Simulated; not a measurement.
**Straining Sn₂Ir**

The calculation used DFT r2SCAN, scalar-relativistic, plane waves, PAW. Settings: 500 eV cutoff, 8×8×6 k-mesh, Gaussian smearing of 0.10 eV, no spin polarisation.

Reference structure (relaxed):

```xyz
6
Lattice="3.1824 3.1824 0.0000 -3.1824 3.1824 0.0000 0.0000 0.0000 6.3649" Properties=species:S:1:pos:R:3 pbc="T T T"
Sn   -1.5912    1.5912    4.7736
Sn    1.5912    1.5912    4.7736
Sn    1.5912    1.5912    1.5912
Sn   -1.5912    1.5912    1.5912
Ir    0.0000    0.0000    0.0000
Ir    0.0000    3.1824    3.1824
```

Deformation: biaxial strain in the a-b plane, with the length and tilt of c and the atoms relaxed, all within the symmetry that the strain leaves. Energies are extrapolated to zero smearing. Stress is positive in compression, on the Cartesian axes of the cell above.

Spin–orbit coupling is left out, which can shift energies with elements as heavy as these.

```
strain (%)  ΔE (meV/atom) a (Å) b (Å) c (Å)  σxx (GPa)  σyy (GPa)  σzz (GPa)
      -4.5              ?  4.298  4.298      ?          ?          ?          ?
      -3.0              ?  4.366  4.366      ?          ?          ?          ?
      -1.5            5.0  4.433  4.433  6.480       2.54       2.54       0.00
      +0.0            0.0  4.501  4.501  6.365       0.02       0.02      -0.03
      +1.5            4.9  4.568  4.568  6.259      -2.45      -2.45       0.00
      +3.0           20.0  4.636  4.636  6.171      -5.03      -5.03      -0.01
      +4.5           45.3  4.703  4.703  6.097      -7.53      -7.53       0.01
```

Q: Fill in the row at -4.5 %.

A: ΔE 48.0 meV/atom; c 6.724 Å; σxx 8.31 GPa; σyy 8.31 GPa; σzz 0.00 GPa.

Q: Fill in the row at -3.0 %.

A: ΔE 20.7 meV/atom; c 6.602 Å; σxx 5.30 GPa; σyy 5.30 GPa; σzz 0.00 GPa.

Wall time of the runs with 6 atoms in the input, where recorded: r2SCAN single point, 53 s; r2SCAN cell relaxation (6 runs), 4.3 to 5.6 min each. They ran on one thread of Arm Neoverse V1. Launch command: `dft run input.yaml --threads 1 --pin off --max-ram 2560MiB --backend cpu --events-out ev --progress --plain --runs-dir out`. Each time covers all that its run computed. The hosts were shared, so the times are rough. The program was a development build.
